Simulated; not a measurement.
LaRhGe₃

Computed with an electronic-structure code (plane waves, PAW, 420 eV cutoff): PBE, scalar-relativistic, no spin polarisation, 10×10×10 k-mesh, Gaussian smearing of 0.05 eV. The datasets are the program's generated set soft_2.

```xyz
5
Lattice="-2.2323 2.2323 5.0751 2.2323 -2.2323 5.0751 2.2323 2.2323 -5.0751" Properties=species:S:1:pos:R:3 pbc="T T T"
Ge    2.2323    0.0000    3.4661
Ge    0.0000    2.2323    3.4661
Ge    0.0000    0.0000    0.0042
La    0.0000    0.0000    5.8814
Rh    0.0000    0.0000    2.4257
```

The chain of runs began from a structure of the Materials Project database, expanded in volume; all values here are this work's own. Such entries can be computed or ordered models and not known phases.

The cell above was scaled in volume, and shape and atoms were relaxed at each volume within its symmetry. Energies are counted from the cell above.

The cell is relaxed to zero pressure at this level.

```json
{"V (Å³/atom)": "19.120", "ΔE (meV/atom)": "20.24", "P from the stress (GPa)": "6.17"}
{"V (Å³/atom)": "19.423", "ΔE (meV/atom)": "10.35", "P from the stress (GPa)": "4.29"}
{"V (Å³/atom)": "19.828", "ΔE (meV/atom)": "2.45", "P from the stress (GPa)": "2.00"}
{"V (Å³/atom)": "20.233", "ΔE (meV/atom)": "0.00", "P from the stress (GPa)": "-0.03"}
{"V (Å³/atom)": "20.637", "ΔE (meV/atom)": "2.42", "P from the stress (GPa)": "-1.86"}
{"V (Å³/atom)": "21.042", "ΔE (meV/atom)": "9.20", "P from the stress (GPa)": "-3.48"}
{"V (Å³/atom)": "21.649", "ΔE (meV/atom)": "26.48", "P from the stress (GPa)": "-5.57"}
{"V (Å³/atom)": "22.256", "ΔE (meV/atom)": "51.03", "P from the stress (GPa)": "-7.31"}
```

Q: Do the energies and the pressures agree? Compare −ΔE/ΔV between neighbouring points (1 meV/Å³ = 0.1602 GPa) with the mean of their pressures.

A: 
| interval (Å³/atom) | −ΔE/ΔV (GPa) | mean P (GPa) |
| --- | --- | --- |
| 19.12 to 19.42 | 5.2 | 5.2 |
| 19.42 to 19.83 | 3.1 | 3.1 |
| 19.83 to 20.23 | 1.0 | 1.0 |
| 20.23 to 20.64 | -1.0 | -0.9 |
| 20.64 to 21.04 | -2.7 | -2.7 |
| 21.04 to 21.65 | -4.6 | -4.5 |
| 21.65 to 22.26 | -6.5 | -6.4 |
They differ by 0.04 GPa at most.

Q: What do the two routes give for V0, B0 and B0′?

A: A third-order Birch–Murnaghan fit of the energies: V0 = 20.23 Å³/atom, B0 = 96 GPa, B0′ = 4.8. A polynomial of P in ln V, with B = −dP/d ln V at P = 0: V0 = 20.23 Å³/atom, B0 = 97 GPa, B0′ = 4.7.

B0·V0 = 96.4 GPa × 20.23 Å³ = 12.17 eV/atom sets the scale: near the minimum ΔE ≈ ½ B0 V0 x², with x = V/V0 − 1, and a pressure of 1.0 GPa squeezes the volume by about 1 %. At the ends of the curve: x = −5.5 % predicts 18.2 meV/atom and the run gives 20.2; x = +10.0 % predicts 61.3 meV/atom and the run gives 51.0. Compression costs more and expansion less than the parabola says, since the crystal stiffens as it shrinks; B0′ measures that.

No spin–orbit coupling, a notable omission for heavy elements. The run is a metal.

The curve describes a moderately stiff intermetallic, with B0 close to 96 GPa by either route. Resistance to compression probably comes mainly from the Rh–Ge network, where Rh 4d states mix with Ge 4p in short, partly covalent bonds. The large, electropositive La gives up much of its valence charge to this network and sits in its wider cavities, held by softer, more ionic contacts. The stiffening under compression reflects the overlap of closed shells and the rising kinetic energy of the confined valence electrons, both of which grow faster than the bonding gain; on expansion these repulsive terms fade and the restoring force weakens.

Pressure falls smoothly through every volume, so nothing points to an isostructural collapse in this range. PBE tends to underbind such germanides, so the true equilibrium volume is probably somewhat smaller and the lattice somewhat stiffer. A smooth curve within fixed symmetry doesn't test stability against symmetry-breaking distortions or decomposition into competing phases.

Wall times with 5 atoms in the input, where recorded: PBE fixed-volume relaxation (7 runs), 77 to 97 s each; PBE single point, 2.4 min. They ran on 4 threads of Arm Neoverse N1. Launch command: `dft run input.yaml --threads 4 --pin off --max-ram 7168MiB --backend cpu --events-out ev --progress --plain --runs-dir out`. Each time covers all that its run computed. The hosts were shared, so the times are rough. The program was a development build.
